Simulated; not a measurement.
## KCl: the effect of functional

The system is KCl.

```
K Cl
1.0
     3.91449    0.00000    0.00000
     0.00000    3.91449    0.00000
     0.00000    0.00000    3.91449
K Cl
1 1
Cartesian
  0.0000 0.0000 0.0000
  1.9572 1.9572 1.9572
```

Measurements of this composition are mostly on another form, of space group No. 225.

The cell isn't the ideal one: volume scaled by 1.06.

Alike in all runs:

- Program: an electronic-structure code
- Task: single point
- Potentials or basis: all-electron LAPW, scalar-relativistic
- Basis error allowed: 0.001 eV/atom
- k mesh: 7 × 7 × 7
- Occupations: fermi-dirac, width 0.05 eV
- Spin: no spin polarisation

**Question.** One run gave: gap on the mesh 4.16 eV; pressure -3.7 GPa. Which functional did it use?
A. LDA
B. PBEsol
C. r2SCAN

**Answer.** A.

```tsv
functional	cutoff	gap on the mesh (eV)	pressure (GPa)
LDA	120 eV (chosen from the basis error)	4.16	-3.7
PBEsol	121 eV (chosen from the basis error)	4.42	-2.2
r2SCAN	121 eV (chosen from the basis error)	5.33	-1.9
```

Caveats: an odd mesh through Γ misses points on the zone boundary, where band edges often lie.

Runs at the PBE level aren't shown here.

Wall times with 2 atoms in the input: LDA single point, 3.5 s; PBEsol single point, 3.5 s; r2SCAN single point, 5.6 s. They ran on one thread of Arm Neoverse V1. The times give a sense of scale, and aren't a controlled comparison. The hosts were shared with other jobs. The program was a development build.
